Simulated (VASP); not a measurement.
Crystal: BeSe.

```xyz
2
Lattice="0.0000 2.4140 2.4140 2.4140 0.0000 2.4140 2.4140 2.4140 0.0000" Properties=species:S:1:pos:R:3 pbc="T T T"
Be    0.0000    0.0000    0.0000
Se    2.4140    2.4140    2.4140
```

The cell comes from a database or a generator and needn't be the stable form of this composition.

The cell isn't the ideal one: Ca -> Be on all its sites, in the parent's cell.

| Quantity | Value |
| --- | --- |
| Program | VASP 6.6.1 |
| Task | relaxation of cell and atoms |
| Functional | PBE |
| Potentials or basis | VASP PAW PBE potentials, release 64 (Be, Se) |
| Cutoff | 600 eV |
| k mesh | 16 × 16 × 16 |
| Occupations | gaussian, width 0.1 eV |
| Spin | no spin polarisation |

At the start: pressure 5.7 GPa; volume 14.07 Å³/atom.

Where does the relaxation end?

Over 3 steps the energy falls by 14.2 meV/atom and the volume is 14.90 Å³/atom (+5.9 %); space group Fm-3m (No. 225, to 0.05 Å).

The path:
```tsv
step	energy change (eV)	largest force (eV/Å)	pressure (GPa)	volume (Å³)
1	0.0000	0.0000	5.71	28.13
2	-0.0269	0.0000	-1.18	30.22
3	-0.0285	0.0000	0.02	29.81
```

Final structure:
```
Be Se
1.0
     0.00000    2.46088    2.46088
     2.46088    0.00000    2.46088
     2.46088    2.46088    0.00000
Be Se
1 1
Direct
  0.00000 0.00000 0.00000
  0.50000 0.50000 0.50000
```

Cost: the PBE cell relaxation behind this (2 atoms in its input) needed 78 s on one MPI rank of Intel Xeon Platinum 8259CL (Skylake/Cascade Lake). Command: `mpirun -np 1 vasp_std > vasp.out`. The host was shared, so the time is rough.
